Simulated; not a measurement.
AgI: frozen-core PAW against all-electron methods

```
CELL_PARAMETERS angstrom
4.58000 0.00000 0.00000
0.00000 4.58000 0.00000
0.00000 0.00000 5.82000
ATOMIC_POSITIONS crystal
Ag 0.00000 0.00000 0.00000
Ag 0.50000 0.50000 0.00000
I 0.50000 0.00000 0.30000
I 0.00000 0.50000 0.70000
```

Atoms are numbered in the order listed.

The cell is COD entry 1509387, as deposited and not checked against the literature; nothing was relaxed. The listed cell was then made from it by scaling, straining or moving an atom.

Spin–orbit coupling is left out, though it moves levels of the heavy atoms by tenths of an eV or more.

Levels of theory: DFT, PBE, PAW with the program's default frozen-core files, scalar-relativistic; DFT, PBE, all-electron PAW with datasets made for the crystal, scalar-relativistic; DFT, PBE, all-electron LAPW, scalar-relativistic.

For PAW: a Γ-centred 5×5×4 k mesh, Fermi–Dirac smearing of 0.01 eV, cutoff 420 eV, no spin polarisation. The crystal-made all-electron datasets (AE datasets) take a cutoff of 240 eV at this cell. LAPW targets a basis error of 1 meV/atom. The runs share mesh, smearing and spin set-up. Plane-wave (PAW) pressures include the program's estimate of the Pulay term.

Stress and pressure are positive in compression.

```tsv
quantity	PAW	AE datasets	LAPW
pressure (GPa)	1.85	1.86	1.86
stress xx (GPa)	1.61	1.62	1.62
stress zz (GPa)	2.32	2.32	2.33
force on I3, z (eV/Å)	0.057	0.059	0.058
band gap (eV)	1.311	1.312	1.312
```

PAW's pressure differs from the LAPW value by about 0.01 GPa or less.

Time and hardware: 3 timed runs behind this (inputs of 4 atoms) took 4.9 to 28 s of wall time each, on one thread of Intel Xeon Platinum 8488C (Sapphire Rapids). Launch command: `dft run input.yaml --threads 1 --pin off --max-ram 4096MiB --backend cpu --events-out ev --progress --plain --runs-dir out`. The hosts were shared, so the times are rough. The program was a development build.
